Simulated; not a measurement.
## TlI: the effect of functional

TlI:

```xyz
2
Lattice="4.1123 0.0000 0.0000 0.0000 4.1123 0.0000 0.0000 0.0000 4.1123" Properties=species:S:1:pos:R:3 pbc="T T T"
Tl    0.0000    0.0000    0.0000
I     2.0562    2.0562    2.0562
```

The cell isn't the ideal one: volume scaled by 0.94.

Alike in all runs:

```yaml
Program: an electronic-structure code
Task: single point
Potentials_or_basis: all-electron LAPW, scalar-relativistic
Cutoff: 135 eV (chosen from the basis error)
Basis_error_allowed: 0.001 eV/atom
k_mesh: 6 × 6 × 6
Occupations: fermi-dirac, width 0.05 eV
Spin: no spin polarisation
```

Problem. One run gave: gap on the mesh 1.24 eV; pressure -0.9 GPa. Which functional did it use?
A. PBEsol
B. r2SCAN
C. LDA

Solution. C.

| functional | gap on the mesh (eV) | pressure (GPa) |
| --- | --- | --- |
| LDA | 1.24 | -0.9 |
| PBEsol | 1.28 | 0.4 |
| r2SCAN | 1.72 | 2.4 |

Caveats: spin-orbit coupling is left out, which as a rule narrows the gap of such compounds by several tenths of an eV.

A k mesh can miss the band edges.

Runs at the PBE level aren't shown here.

Wall time of the runs with 2 atoms in the input: LDA single point, 4 s; PBEsol single point, 4.2 s; r2SCAN single point, 6.3 s. They ran on one thread of Intel Xeon Platinum 8488C (Sapphire Rapids). The times give a sense of scale, and aren't a controlled comparison. The hosts were shared, so the times are rough. The program was a development build.
